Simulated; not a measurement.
# GaFe$_{3}$ (Pm-3m) at 2 levels of theory

One geometry, relaxed with PBE; plane waves with PAW potentials, scalar-relativistic. Collinear spin, ending at 7.0 μB a primitive cell. Gaps are the least over mesh and band path; pressure is positive in compression.

```cif
data_structure
_symmetry_space_group_name_H-M 'Pm-3m'
_symmetry_Int_Tables_number 221
_cell_length_a 3.6553
_cell_length_b 3.6553
_cell_length_c 3.6553
_cell_angle_alpha 90.000
_cell_angle_beta 90.000
_cell_angle_gamma 90.000
_cell_volume 48.84
loop_
_atom_site_label
_atom_site_type_symbol
_atom_site_symmetry_multiplicity
_atom_site_Wyckoff_symbol
_atom_site_fract_x
_atom_site_fract_y
_atom_site_fract_z
_atom_site_occupancy
Ga1 Ga 1 a 0.00000 0.00000 0.00000 1
Fe1 Fe 3 c 0.00000 0.50000 0.50000 1
```

| level | cutoff (eV) | k mesh | gap (eV) | pressure (GPa) | largest moment (μB) |
| --- | --- | --- | --- | --- | --- |
| PBE | 420 | 12×12×12 | 0 | 0.0 | 2.40 |

Task: What comes out on the same cell with LDA?

Result:
```tsv
level	cutoff (eV)	k mesh	gap (eV)	pressure (GPa)	largest moment (μB)
LDA	420	12×12×12	0	-14.9	2.33
```

It was relaxed from a cell as deposited in COD.

Timing: 3 of the runs behind this (inputs of 4 atoms) took 57 to 75 s of wall time each, on one thread of Arm Neoverse V2. Of these: PBE cell relaxation, 57 s; LDA single point, 75 s. The times give a sense of scale, and aren't a controlled comparison. The hosts were shared, and the program was a development build.
